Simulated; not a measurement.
A run of the program:

input.yaml

```yaml
crystal:
  lattice:
    - [3.49446173, 0.0, 0.0]
    - [0.0, 3.49446173, 0.0]
    - [0.0, 0.0, 6.11629389]
  atoms:
    - { symbol: Pt, position: [0.0, 0.5, 0.0] }
    - { symbol: Pt, position: [0.5, 0.0, 0.5] }
    - { symbol: S, position: [0.0, 0.0, 0.25] }
    - { symbol: S, position: [0.0, 0.0, 0.75] }
hamiltonian:
  xc: pbe
  pseudopotentials: { kind: paw }
  dispersion: d4
kpoints:
  mp_grid: { grid: [8, 8, 5] }
scf:
  occupations: { method: fermi_dirac, width: 0.05 }
output:
  forces: true
  stress: true
  eigenvalues: true
relax:
  f_tol: 0.01
  max_steps: 40
  cell: { stress_tol: 0.05 }
```

Potentials or basis: built-in PAW.

Command:

```console
$ dft run input.yaml --threads 2 --pin off --max-ram 5632MiB --backend cpu --events-out ev --progress --plain --runs-dir out
```

Hardware: 2 threads of Intel(R) Xeon(R) Platinum 8259CL CPU @ 2.50GHz (Skylake/Cascade Lake) (shared host).

Problem. How long does it take, and how much memory?

Solution. It took 9.8 s on 2 threads of Intel(R) Xeon(R) Platinum 8259CL CPU @ 2.50GHz (Skylake/Cascade Lake), with other jobs on the host, peak memory 0.46 GiB. Counts: scf iterations 26, plane waves 1433, k points 45, bands 29, ion steps 4.
